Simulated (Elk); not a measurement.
# LuAs with the speed of light scaled

```yaml
crystal:
  lattice:
    - [0.00000, 2.83819, 2.83819]
    - [2.83819, 0.00000, 2.83819]
    - [2.83819, 2.83819, 0.00000]
  atoms:
    - { symbol: Lu, position: [0.50000, 0.50000, 0.50000] }
    - { symbol: As, position: [0.00000, 0.00000, 0.00000] }
```

The cell is Materials Project entry mp-2017, used as a structure alone.

All numbers are PBE results (scalar-relativistic) from Elk 11.2.3 (with local patches), with a Γ-centred 10×10×10 k mesh, Fermi–Dirac smearing of 0.054 eV, R·Kmax = 7.5, lmax = 8, sphere radii Lu 2.74, As 2.35 bohr, no spin polarisation. Methods: all-electron APW+lo with Dirac cores.

Spin–orbit coupling is left out of the bands (the Dirac cores keep it), which matters for the heavy atoms. Elk's basis wasn't converged run by run.

The speed of light is multiplied by the factor in the first column at a fixed cell: 100 is the non-relativistic limit, and factors under 1 make relativity stronger than in nature. Core levels are depths below the Fermi level (valence top where gapped); d and s states are counted within 12 eV under the Fermi level.

| c/c0 | N(EF), interpolated DOS (states/eV/atom) | Lu 4s (eV) | Lu 4p splitting (eV) | centre of filled d (eV) | filled s in the sphere (e) | sphere electrons − Z, Lu |
| --- | --- | --- | --- | --- | --- | --- |
| 0.9 | 0.08 | 502.1 | 70.83 | ? | 0.26 | -1.865 |
| 1 | 0.08 | 480.1 | 54.24 | -2.60 | 0.23 | -1.863 |
| 1.3 | 0.09 | 446.4 | ? | ? | 0.20 | -1.855 |
| 100 | 0.09 | 405.6 | 0.00 | -2.46 | 0.16 | -1.836 |

Problem. Give the missing entry: row "1.3", column "Lu 4p splitting (eV)".

Solution. 29.29.

Problem. Give the missing entry: row "0.9", column "centre of filled d (eV)".

Solution. -2.63.

Problem. Give the missing entry: row "1.3", column "centre of filled d (eV)".

Solution. -2.54.

Problem. One more run gave N(EF), interpolated DOS (states/eV/atom) = 0.08, Lu 4s (eV) = 459.3, Lu 4p splitting (eV) = 38.80, centre of filled d (eV) = -2.56, filled s in the sphere (e) = 0.21, sphere electrons − Z, Lu = -1.859. By which factor was the speed of light scaled?

Solution. 1.15. The s level of the table deepens steadily as c falls, which places it among the rows.

Problem. How does the Lu 4p splitting scale with c?

Solution. From c/c0 = 0.9 to 1.3 it falls from 70.83 to 29.29 eV, a power of c^-2.40. First-order theory gives c^−2; the excess comes from higher orders in (Z/c)², which pull the p1/2 state in.

Timing: 5 timed runs behind this (inputs of 2 atoms) needed 32 to 35 s of wall time each (median 34 s), on one thread of Arm Neoverse V1. Launch command: `OMP_NUM_THREADS=1 elk`. The hosts were shared with other jobs.
